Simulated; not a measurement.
## Hf$_{3}$N$_{4}$: do energies and stresses tell the same story?

These are results of DFT r2SCAN, scalar-relativistic, plane waves, PAW, not measurements.

Settings: cutoff 500 eV, Γ-centred mesh 6×6×6 on the computed 14-atom cell, Gaussian smearing of 0.02 eV; no spin polarisation.

Relaxed cell: Fd-3m, a = 9.042 Å, b = 9.042 Å, c = 9.042 Å, α = 90.00°, β = 90.00°, γ = 90.00°, 14 atoms in the primitive cell. Whether it is the stable form of this composition wasn't checked.

Energies at zero smearing and pressures from the stress tensor, at volumes with shape and atoms relaxed:
```tsv
V (Å³/atom)	E − E(first) (meV/atom)	P (GPa)
11.618	0.00	37.79
12.014	-78.62	26.11
12.410	-130.43	16.07
12.806	-159.21	7.43
13.202	-168.15	-0.01
13.598	-160.01	-6.42
13.994	-137.15	-11.94
14.523	-87.27	-18.12
```

**Question.** Check P = −dE/dV between neighbouring volumes, and get the bulk modulus from the pressures alone.

**Answer.** With 1 eV/Å³ = 160.2 GPa:
```json
{"middle V (Å³/atom)": "11.816", "−ΔE/ΔV (GPa)": "31.803", "mean P (GPa)": "31.950"}
{"middle V (Å³/atom)": "12.212", "−ΔE/ΔV (GPa)": "20.961", "mean P (GPa)": "21.087"}
{"middle V (Å³/atom)": "12.608", "−ΔE/ΔV (GPa)": "11.639", "mean P (GPa)": "11.748"}
{"middle V (Å³/atom)": "13.004", "−ΔE/ΔV (GPa)": "3.616", "mean P (GPa)": "3.709"}
{"middle V (Å³/atom)": "13.400", "−ΔE/ΔV (GPa)": "-3.293", "mean P (GPa)": "-3.214"}
{"middle V (Å³/atom)": "13.796", "−ΔE/ΔV (GPa)": "-9.246", "mean P (GPa)": "-9.177"}
{"middle V (Å³/atom)": "14.259", "−ΔE/ΔV (GPa)": "-15.132", "mean P (GPa)": "-15.028"}
```

The two differ by 0.15 GPa at most. The mean of two end pressures misses the average over a step by about ΔV² P″/12, up to 0.15 GPa here; with that taken off 0.00 GPa remains. Around V = 13.202 Å³/atom, the two neighbours give B = −V ΔP/ΔV = 13.202 × 13.85 / 0.792 = 230.8 GPa, against B0 = 229.7 GPa from the Birch–Murnaghan fit of the energies.

Spin–orbit coupling is left out, which can shift energies with elements as heavy as these.

Cost: 9 runs of about 15 core-minutes in all, on Oxide Virtual Turin-like Processor (Zen 5) (shared hosts).